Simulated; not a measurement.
# AlGaAs2: the cost of one run

Method: DFT PBE, scalar-relativistic, plane waves, PAW.

## 1. Starting point

Symmetry: P-4m2, No. 115, tetragonal system. The conventional cell has a = 3.141 Å, b = 3.141 Å, c = 4.424 Å, α = 90.00°, β = 90.00°, γ = 90.00°. Al (site symmetry -4m2) has 4 N at 1.89 Å as nearest neighbours. Around Ga (site symmetry -4m2) lie 4 N at 1.95 Å. N (site symmetry 2mm) has 2 Al at 1.89 Å and 2 Ga at 1.95 Å as nearest neighbours.

Coordinates:

```xyz
4
Lattice="3.1409 0.0000 0.0000 0.0000 3.1409 0.0000 0.0000 0.0000 4.4238" Properties=species:S:1:pos:R:3 pbc="T T T"
Al    1.5704    1.5704    2.2119
Ga    0.0000    0.0000    0.0000
N     1.5704    0.0000    3.2660
N     0.0000    1.5704    1.1579
```

The structure comes from the Materials Project (structure only).

## 2. Substitution of an element, cell strained: N → As, first probe

The change: As takes all sites of N, and lengths are scaled by 1.150 as a first guess of the size; strain xx, yy, zz, yz, xz, xy = +3.9, +3.9, +3.9, +0.0, +0.0, +0.0 %.

Input file input.yaml:

```yaml
crystal:
  lattice:
    - [3.7513527434, 0.0, 0.0]
    - [0.0, 3.7513527434, 0.0]
    - [0.0, 0.0, 5.2836759717]
  atoms:
    - { symbol: Al, position: [0.5, 0.5, 0.5] }
    - { symbol: Ga, position: [0.0, 0.0, 0.0] }
    - { symbol: As, position: [0.5, 0.0, 0.73826481] }
    - { symbol: As, position: [0.0, 0.5, 0.26173519] }
basis:
  ecutwfc: 420
kpoints:
  mp_grid: { grid: [6, 6, 4] }
hamiltonian:
  xc: pbe
scf:
  occupations: { method: gaussian, width: 0.1 }
output:
  forces: true
  stress: true
  eigenvalues: true
```

Launch:

```bash
> dft run input.yaml --threads 1 --pin off --max-ram 1331MiB --backend cpu --events-out ev --progress --plain --runs-dir out
```

Q: Estimate wall time and peak memory on 1 thread of an x86-64 CPU, shared host.

About 2.9 s, with a peak of 0.4 GiB.
